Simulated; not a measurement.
Runs of the program on MgS. Symmetry: P6_3mc, No. 186, hexagonal system. Conventional cell: a = 4.035 Å, b = 4.035 Å, c = 6.432 Å, α = 90.00°, β = 90.00°, γ = 120.00°. S (site symmetry 3m) is surrounded by 4 Mg at 2.45 to 2.47 Å. Mg (site symmetry 3m) is surrounded by 4 S at 2.45 to 2.47 Å. The cell comes from a database or a generator and needn't be the stable form of this composition.

```csv
task,level,potentials or basis,k mesh,cutoff (eV),smearing,basis error allowed,mesh quality,gap on the mesh (eV),pressure (GPa),V0 of scaled cells (Å³/atom),B0 (GPa),largest force (eV/Å)
band structure,PBEsol,all-electron PAW datasets made for the crystal,8 × 8 × 4,200,fermi-dirac 0.05 eV,-,not flagged,3.27,-0.3,-,-,0.04
equation of state,LDA,"all-electron LAPW, scalar-relativistic",8 × 8 × 4,-,fermi-dirac 0.05 eV,0.002 eV/atom,not flagged,-,-,21.87,62,-
single point,PBEsol,"all-electron LAPW, scalar-relativistic",5 × 5 × 2,192,fermi-dirac 0.03 eV,0.002 eV/atom,coarse,3.27,-0.3,-,-,0.05
dielectric tensor,PBEsol,all-electron PAW datasets made for the crystal,8 × 8 × 4,220,fixed,-,not flagged,3.27,-,-,-,-
band structure,LDA,"all-electron LAPW, scalar-relativistic",8 × 8 × 4,192,fermi-dirac 0.05 eV,0.002 eV/atom,not flagged,(b),(a),-,-,0.05
equation of state,r2SCAN,"all-electron LAPW, scalar-relativistic",8 × 8 × 4,-,fermi-dirac 0.05 eV,0.002 eV/atom,not flagged,-,-,22.67,60,-
band structure,PBEsol,"all-electron LAPW, non-relativistic",8 × 8 × 4,192,fermi-dirac 0.05 eV,0.002 eV/atom,not flagged,3.35,-0.3,-,-,0.04
single point,PBEsol,"all-electron LAPW, scalar-relativistic",8 × 8 × 4,209,fermi-dirac 0.05 eV,0.001 eV/atom,not flagged,3.27,-0.3,-,-,0.04
```

Alike in all rows: no spin polarisation; cell as given.

Estimate the missing entries.

(a) -2.1; (b) 3.15.

Caveats: some runs use coarse meshes; the cell was scaled at fixed shape and fractional positions, which overstates the stiffness of a crystal with free parameters, most of all of layers and chains (some runs); an odd mesh through Γ misses points on the zone boundary, where band edges often lie (some runs).

Not every run made on this cell is shown here.

Timing: 8 timed runs behind this (inputs of 4 atoms) needed 3.4 to 70 s of wall time each (median 13 s), on 2 threads of Arm Neoverse V1 or Arm Neoverse V2. For example: PBEsol single point (2 runs), 3.4 to 13 s each; PBEsol band structure (2 runs), 12 to 13 s each; LDA band structure, 13 s; LDA equation of state, 52 s; r2SCAN equation of state, 62 s. Launch command of the longest: `dft run input.yaml --threads 2 --pin off --max-ram 8192MiB --backend cpu --events-out ev --progress --plain --runs-dir out`. The times give a sense of scale, and aren't a controlled comparison. The hosts were shared, so the times are rough. The program was a development build.
